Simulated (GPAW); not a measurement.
Runs of GPAW 26.7.0 on Zn. It takes space group P6_3/mmc (No. 194, hexagonal). The conventional cell has a = 2.670 Å, b = 2.670 Å, c = 4.966 Å, α = 90.00°, β = 90.00°, γ = 120.00°. Around Zn (site symmetry -6m2) lie 12 Zn at 2.67 to 2.92 Å. 

```tsv
level	cell	k mesh	target pressure	gap on the mesh (eV)	pressure (GPa)	relaxed volume (Å³/atom)
PBEsol	relaxed to 20 GPa	8 × 8 × 4	20 GPa	none	19.9	-
PBEsol	relaxed	8 × 8 × 4	-	none	0.0	13.92
PBEsol+D4	relaxed	10 × 10 × 5	-	none	0.1	(a)
PBEsol	relaxed to 10 GPa	8 × 8 × 4	10 GPa	none	9.9	-
PBEsol	relaxed to 5 GPa	8 × 8 × 4	5 GPa	none	5.0	-
PBEsol+D3(BJ)+ATM	relaxed	10 × 10 × 5	-	none	0.1	(b)
PBEsol+D3(BJ)	relaxed	10 × 10 × 5	-	none	0.0	13.49
PBEsol	relaxed	10 × 10 × 5	-	none	0.0	14.18
```

Alike in all rows: task relaxation of cell and atoms; potentials or basis PAW data sets generated in the run's folder for this functional, pw; no spin polarisation; cutoff (eV) 600; smearing fermi-dirac 0.05 eV.

Q: Fill in the values left out.

A: (a) 13.84; (b) 13.64.

Caveats: the real-space grid changes only in steps as the cell moves; pairwise dispersion overbinds metals, which lowers pressure and volume (some runs); the volume moved by over 15 % at a fixed basis, so the end points are rough (some runs).

A gap of «none» marks a metal or a gap under the smearing width.

Timing: 8 timed runs behind this (inputs of 2 atoms) needed 2.6 to 4.8 min of wall time each (median 3.5 min), on one thread of Intel Xeon at 2.5 GHz (Skylake/Cascade Lake). Of these: PBEsol cell relaxation (5 runs), 2.6 to 3.6 min each; PBEsol+D4 cell relaxation, 3.5 min; PBEsol+D3(BJ) cell relaxation, 4.8 min. This isn't a like-for-like benchmark. The hosts were shared with other jobs, which can slow a run.
